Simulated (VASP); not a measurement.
# ZrAl3 (I4/mmm) in VASP: single point with PBE

Aim: the single point of ZrAl3 with PBE.

Program: VASP 6.6.1. These are calculated values, not measurements. Logs are shortened: lines on timing, memory, paths and dates and some standing lists are left out, and cuts for length are marked.

### Step 1. The structure

The structure is tetragonal, space group I4/mmm (No. 139). Conventional cell: a = 4.061 Å, b = 4.061 Å, c = 17.549 Å, α = 90.00°, β = 90.00°, γ = 90.00°. Al (site symmetry mmm) has 8 Al at 2.87 to 2.99 Å and 4 Zr at 2.91 Å as nearest neighbours. Al (site symmetry -4m2) has 8 Al at 2.87 to 2.99 Å and 4 Zr at 3.07 Å as nearest neighbours. Around Al (site symmetry 4mm) lie 4 Zr at 2.87 Å and 8 Al at 2.99 Å. Zr (site symmetry 4mm) has 12 Al at 2.87 to 3.07 Å as nearest neighbours.

### Step 2. Single point, PBE

The input, INCAR:

```
PREC     = Accurate       # precision mode
ENCUT    = 520            # plane-wave cutoff, eV
EDIFF    = 1E-6           # SCF threshold, eV
ISMEAR   = -1             # smearing method
SIGMA    = 0.1            # smearing width, eV
LREAL    = F              # projectors in reciprocal space
LASPH    = T              # aspherical terms in the spheres
NELM     = 100            # most SCF steps
ALGO     = Fast           # electronic algorithm
ISIF     = 2              # what is computed and relaxed
LWAVE    = F              # write WAVECAR
LCHARG   = F              # write CHGCAR
GGA      = PE             # functional
NBANDS   = 31             # bands
```

The input, KPOINTS:

```
Automatic mesh
0
Gamma
  9 9 9
```

The input, POSCAR:

```
ZrAl3
1.0
    0.0000000000      4.0609470000      0.0000000000
    4.0609470000      0.0000000000      0.0000000000
    2.0304740000      2.0304740000     -8.7747040000
Al Zr
6 2
Direct
    0.5000000000      0.0000000000      0.0000000000
    0.0000000000      0.5000000000      0.0000000000
    0.7500000000      0.2500000000      0.5000000000
    0.2500000000      0.7500000000      0.5000000000
    0.3749800000      0.3749800000      0.2500400000
    0.6250200000      0.6250200000      0.7499600000
    0.1188600000      0.1188600000      0.7622800000
    0.8811400000      0.8811400000      0.2377200000
```

Potentials or basis: VASP PAW PBE potentials, release 64 (Al, Zr_sv).

Command:

```console
> cat potpaw_PBE.64/Al/POTCAR potpaw_PBE.64/Zr_sv/POTCAR > POTCAR
> mpirun -np 1 vasp_std > vasp.out
```

OUTCAR:

```text
PREC = Accurate
   ENCUT = 520
   EDIFF = 1E-6
   ISMEAR = -1
   LREAL = F
   LASPH = T
   NELM = 100
   ISIF = 2
   GGA = PE

 ion  position               nearest neighbor table
   1  0.500  0.000  0.000-   2 2.87   2 2.87   2 2.87   2 2.87   8 2.91   7 2.91   7 2.91   8 2.91
                             5 2.99   6 2.99   6 2.99   5 2.99
   2  0.000  0.500  0.000-   1 2.87   1 2.87   1 2.87   1 2.87   7 2.91   8 2.91   7 2.91   8 2.91
                             5 2.99   6 2.99   6 2.99   5 2.99
   3  0.750  0.250  0.500-   4 2.87   4 2.87   4 2.87   4 2.87   5 2.99   6 2.99   5 2.99   6 2.99
                             7 3.07   8 3.07   8 3.07   7 3.07
   4  0.250  0.750  0.500-   3 2.87   3 2.87   3 2.87   3 2.87   6 2.99   5 2.99   5 2.99   6 2.99
                             7 3.07   8 3.07   8 3.07   7 3.07
   5  0.375  0.375  0.250-   8 2.87   8 2.87   8 2.87   8 2.87   4 2.99   3 2.99   4 2.99   3 2.99
                             2 2.99   1 2.99   2 2.99   1 2.99
   6  0.625  0.625  0.750-   7 2.87   7 2.87   7 2.87   7 2.87   4 2.99   3 2.99   3 2.99   4 2.99
                             1 2.99   2 2.99   1 2.99   2 2.99
   7  0.119  0.119  0.762-   6 2.87   6 2.87   6 2.87   6 2.87   2 2.91   1 2.91   2 2.91   1 2.91
                             3 3.07   4 3.07   4 3.07   3 3.07
   8  0.881  0.881  0.238-   5 2.87   5 2.87   5 2.87   5 2.87   1 2.91   2 2.91   1 2.91   2 2.91
                             3 3.07   4 3.07   3 3.07   4 3.07

  LATTYP: Found a body centered tetragonal cell.
 ALAT       =     4.0609470000
 C/A-ratio  =     4.3215062891

  Lattice vectors:

 A1 = (  -2.0304740000,   2.0304730000,   8.7747040000)
 A2 = (   2.0304730000,  -2.0304740000,   8.7747040000)
 A3 = (   2.0304740000,   2.0304740000,  -8.7747040000)

Analysis of symmetry for initial positions (statically):
=====================================================================
 Subroutine PRICEL returns:
 Original cell was already a primitive cell.

 Routine SETGRP: Setting up the symmetry group for a
 body centered tetragonal supercell.

 Subroutine GETGRP returns: Found 16 space group operations
 (whereof 16 operations were pure point group operations)
 out of a pool of 16 trial point group operations.

The static configuration has the point symmetry D_4h.

Analysis of symmetry for dynamics (positions and initial velocities):
=====================================================================
 Subroutine PRICEL returns:
 Original cell was already a primitive cell.

 Routine SETGRP: Setting up the symmetry group for a
 body centered tetragonal supercell.

 Subroutine GETGRP returns: Found 16 space group operations
 (whereof 16 operations were pure point group operations)
 out of a pool of 16 trial point group operations.

The dynamic configuration has the point symmetry D_4h.

 Subroutine INISYM returns: Found 16 space group operations
 (whereof 16 operations are pure point group operations),
 and found     1 'primitive' translations

----------------------------------------------------------------------------------------

                                     Primitive cell

  volume of cell :     144.7062

  direct lattice vectors                    reciprocal lattice vectors
     0.000000000  4.060947000  0.000000000     0.000000000  0.246247981  0.056981993
     4.060947000  0.000000000  0.000000000     0.246247981  0.000000000  0.056981993
     2.030474000  2.030474000 -8.774704000     0.000000000  0.000000000 -0.113963958

  length of vectors
     4.060947000  4.060947000  9.232609578     0.252754853  0.252754853  0.113963958

  position of ions in fractional coordinates (direct lattice)
     0.500000000  0.000000000  0.000000000
     0.000000000  0.500000000  0.000000000
     0.750000000  0.250000000  0.500000000
     0.250000000  0.750000000  0.500000000
     0.374980000  0.374980000  0.250040000
     0.625020000  0.625020000  0.749960000
     0.118860000  0.118860000  0.762280000
     0.881140000  0.881140000  0.237720000

  ion indices of the primitive-cell ions
   primitive index   ion index
                 1           1
                 2           2
                 3           3
                 4           4
                 5           5
                 6           6
                 7           7
                 8           8

----------------------------------------------------------------------------------------

 KPOINTS: Automatic mesh

Automatic generation of k-mesh.
 Grid dimensions read from file:
 generate k-points for:    9    9    9

 Generating k-lattice:

  Cartesian coordinates                     Fractional coordinates (reciprocal lattice)
     0.000000000  0.027360887  0.006331333     0.111111111  0.000000000 -0.000000000
     0.027360887  0.000000000  0.006331333     0.000000000  0.111111111 -0.000000000
     0.000000000  0.000000000 -0.012662662     0.000000000  0.000000000  0.111111111

  Length of vectors
     0.028083873  0.028083873  0.012662662

  Shift w.r.t. Gamma in fractional coordinates (k-lattice)
     0.000000000  0.000000000  0.000000000

 Subroutine IBZKPT returns following result:
 ===========================================

 Found     75 irreducible k-points:

 Following reciprocal coordinates:
            Coordinates               Weight
  0.000000  0.000000  0.000000      1.000000
  0.111111  0.000000  0.000000      8.000000
  0.222222  0.000000  0.000000      8.000000
  0.333333  0.000000  0.000000      8.000000
  0.444444  0.000000  0.000000      8.000000
  0.111111  0.111111  0.000000      8.000000
[... 16 lines left out ...]
 -0.333333  0.333333  0.000000      4.000000
  0.444444  0.444444  0.000000      8.000000
 [... further k-points ...]
   k-points           NKPTS =     75   k-points in BZ     NKDIM =     75   number of bands    NBANDS=     31
   number of dos      NEDOS =    301   number of ions     NIONS =      8
   total plane-waves  NPLWV =  63000
   dimension x,y,z NGX =    30 NGY =   30 NGZ =   70
   dimension x,y,z NGXF=    60 NGYF=   60 NGZF=  140
   ions per type =               6   2
   NGX,Y,Z   is equivalent  to a cutoff of  12.28, 12.28, 12.60 a.u.
   NGXF,Y,Z  is equivalent  to a cutoff of  24.56, 24.56, 25.21 a.u.
 SYSTEM =  unknown system
   PREC   = accura    normal or accurate (medium, high low for compatibility)
   ISTART =      0    job   : 0-new  1-cont  2-samecut
   ICHARG =      2    charge: 1-file 2-atom 10-const
   ISPIN  =      1    spin polarized calculation?
   LNONCOLLINEAR =      F non collinear calculations
   LSORBIT =      F    spin-orbit coupling
   LASPH  =      T    aspherical Exc in radial PAW
   ENCUT  =  520.0 eV  38.22 Ry    6.18 a.u.   7.55  7.55 17.17*2*pi/ulx,y,z
   NELM   =    100;   NELMIN=  2; NELMDL= -5     # of ELM steps
   EDIFF  = 0.1E-05   stopping-criterion for ELM
   LREAL  =      F    real-space projection
   EDIFFG = 0.1E-04   stopping-criterion for IOM
   NSW    =      0    number of steps for IOM
   IBRION =     -1    ionic relax: 0-MD 1-quasi-New 2-CG
   NFREE  =      0    steps in history (QN), initial steepest desc. (CG)
   ISIF   =      2    stress and relaxation
   ISYM   =      2    0-nonsym 1-usesym 2-fastsym
   POTIM  = 0.5000    time-step for ionic-motion
   TEBEG  =    0.0;   TEEND  =   0.0 temperature during run
   PSTRESS=    0.0 pullay stress
   NELECT =      42.0000    total number of electrons
   NUPDOWN=      -1.0000    fix difference up-down
   EMIN   =  10.00;   EMAX   =-10.00  energy-range for DOS
   EFERMI =   0.00;   METHOD = LEGACY
   ISMEAR =    -1;   SIGMA  =   0.10  broadening in eV -4-tet -1-fermi 0-gaus
   EFERMI_NEDOS =   21; number of points for ismear=-14 and -15
   IALGO  =     68    algorithm
   IMIX   =      4    mixing-type and parameters
     AMIX     =   0.40;   BMIX     =  1.00
     AMIX_MAG =   1.60;   BMIX_MAG =  1.00
  volume/ion in A,a.u.               =      18.09       122.07
  Fermi-wavevector in a.u.,A,eV,Ry     =   1.083916  2.048304 15.985124  1.174874
  Thomas-Fermi vector in A             =   2.219993
   LORBIT       =      0    0 simple, 1 ext, 2 COOP (PROOUT), +10 PAW based schemes
   GGA     = PE    functional components
   LHFCALC =     F    Hartree Fock is set to
   AEXX    =    0.0000 exact exchange contribution
   IVDW    =     0    specifies the selected vdW correction
   LEPSILON=     F    determine dielectric tensor
   LRPA    =     F    only Hartree local field effects (RPA)
 non-spin polarized calculation
 RMM-DIIS sequential band-by-band and
  energy-cutoff  :      520.00
  volume of cell :      144.71
 maximum number of plane-waves:      3932
 NGX is ok and might be reduce to    30
   NGX = 15   NGY = 15   NGZ = 35

 number of electron      42.0000000 magnetization

 Free energy of the ion-electron system (eV)
  ---------------------------------------------------
  ext. energy  EPLUGINS =         0.00000000
  ---------------------------------------------------
  free energy    TOTEN  =       -43.40584538 eV

  energy without entropy =      -43.33418990  energy(sigma->0) =      -43.37001764

 E-fermi :   8.2576     XC(G=0): -10.4929

 val. band max:        8.2516960270   @ k =  -0.2222  -0.4444   0.1111
 cond. band min:       8.2761628908   @ k =   0.0000   0.0000   0.2222
 fundamental gap:      0.0244668638
 Fermi energy:         8.2576257810

 k-point     1 :       0.0000    0.0000    0.0000
  band No.  band energies     occupation
      1     -40.4129      2.00000
      2     -40.4119      2.00000
      3     -18.5210      2.00000
      4     -18.5040      2.00000
      5     -18.5040      2.00000
      6     -18.5023      2.00000
[... 23 lines left out ...]
     30      11.3593      0.00000
     31      12.8086      0.00000

 k-point     2 :       0.1111    0.0000    0.0000
  band No.  band energies     occupation
      1     -40.4126      2.00000
      2     -40.4116      2.00000
      3     -18.5198      2.00000
      4     -18.5118      2.00000
      5     -18.5099      2.00000
      6     -18.5034      2.00000
[... 740 lines left out ...]
 k-point    24 :       0.4444    0.4444    0.0000
  band No.  band energies     occupation
      1     -40.4082      2.00000
      2     -40.4074      2.00000
      3     -18.5593      2.00000
      4     -18.5587      2.00000
      5     -18.5559      2.00000
      6     -18.5548      2.00000
[... 23 lines left out ...]
     30      11.4401      0.00000
     31      12.0103      0.00000

 [... further k-points ...]

------------------------ aborting loop because EDIFF is reached ----------------------------------------

  FORCE on cell =-STRESS in cart. coord.  units (eV):
  Direction    XX          YY          ZZ          XY          YZ          ZX
  --------------------------------------------------------------------------------------
  -------------------------------------------------------------------------------------
  Total       -2.9604247     -2.9604247     -3.0835882     -0.0000000      0.0000002      0.0000002
  in kB      -32.7776250    -32.7776250    -34.1412826     -0.0000000      0.0000019      0.0000019
  external PRESSURE =     -33.2321775 kB  Pullay stress =       0.0000000 kB

 VOLUME and BASIS-vectors are now :
 -----------------------------------------------------------------------------
  energy-cutoff  :      520.00
  volume of cell :      144.71
      direct lattice vectors                 reciprocal lattice vectors
     0.000000000  4.060947000  0.000000000     0.000000000  0.246247981  0.056981993
     4.060947000  0.000000000  0.000000000     0.246247981  0.000000000  0.056981993
     2.030474000  2.030474000 -8.774704000     0.000000000  0.000000000 -0.113963958

 POSITION                                       TOTAL-FORCE (eV/Angst)
 -----------------------------------------------------------------------------------
      0.00000      2.03047      0.00000         0.000000     -0.000000      0.000000
      2.03047      0.00000      0.00000         0.000000     -0.000000      0.000000
      2.03047      4.06095     -4.38735         0.000000      0.000000      0.000000
      4.06095      2.03047     -4.38735        -0.000000     -0.000000      0.000000
      2.03047      2.03047     -2.19403        -0.000000     -0.000000      0.012686
      4.06095      4.06095     -6.58068         0.000000      0.000000     -0.012686
      2.03047      2.03047     -6.68878         0.000000      0.000000     -0.025111
      4.06095      4.06095     -2.08592        -0.000000     -0.000000      0.025111
 -----------------------------------------------------------------------------------
    total drift:                                0.000000      0.000000      0.000000

  FREE ENERGIE OF THE ION-ELECTRON SYSTEM (eV)
  ---------------------------------------------------
  free  energy   TOTEN  =       -43.4058453819 eV

  energy  without entropy=      -43.3341898969  energy(sigma->0) =      -43.37001764
```

It took 8.9 min on 1 thread of Intel Xeon Platinum 8488C (Sapphire Rapids), shared host; peak memory 0.42 GiB.

Results:

```yaml
Free_energy: -43.4058 eV
Pressure: -3.3 GPa
Largest_force: 0.025 eV/Å
Band_gap_on_the_k_mesh: none (metal or under the smearing width)
```

Forces on the atoms (eV/Å):
```
Al   0.000  0.000  0.000
Al   0.000  0.000  0.000
Al   0.000  0.000  0.000
Al   0.000  0.000  0.000
Al   0.000  0.000  0.013
Al   0.000  0.000 -0.013
Zr   0.000  0.000 -0.025
Zr   0.000  0.000  0.025
```

Stress tensor (GPa, compression positive):
```
-3.28  0.00  0.00
 0.00 -3.28  0.00
 0.00  0.00 -3.41
```
